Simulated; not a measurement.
# ZrCu: strain energy, fitted

ZrCu, Pm-3m, a = 3.271 Å. The structure is a Materials Project entry; whether it is the stable form wasn't checked. The program: PBE, PAW, 420 eV, Γ-centred 14×14×14 mesh on 2 atoms, Gaussian smearing 0.10 eV; no spin polarisation. Series: biaxial strain in the a-b plane, c and atoms relaxed; x is the strain in per cent. y is the free energy over the unstrained cell, V0 = 17.497 Å³/atom.

```tsv
x (%)	y (meV/atom)
-6.0	23.02
-4.0	13.31
-2.0	3.63
0.0	0.00
2.0	3.51
4.0	?
6.0	21.66
```

Task: Fit y = c2 x² + c3 x³ to the other rows, turn c2 into a modulus, and predict the missing energy.

Result: Least squares on the rows shown. y = 0.64057 x² − 0.0050301 x³. In eV per unit strain² c2 is 6.406; M is the biaxial modulus (E = M V0 ε²): 6.406 × 160.2 / (17.497) = 59 GPa. With a term in x⁴ added, the coefficient of x² becomes 0.9651, 51 % more, which shows how far this figure hangs on the form. At x = 4.0 the fit asked for gives 9.93 meV/atom. The run gave 10.59 meV/atom, so the fit is 0.66 meV/atom too low, within the rms miss on the fitted rows (1.48 meV/atom): the form describes this series only roughly.

Wall-clock times with 2 atoms in the input, where recorded: PBE single point, 5.2 s; PBE cell relaxation (6 runs), 37 to 67 s each. They ran on one thread (processor not recorded). The times give a sense of scale, and aren't a controlled comparison. The program was a development build.
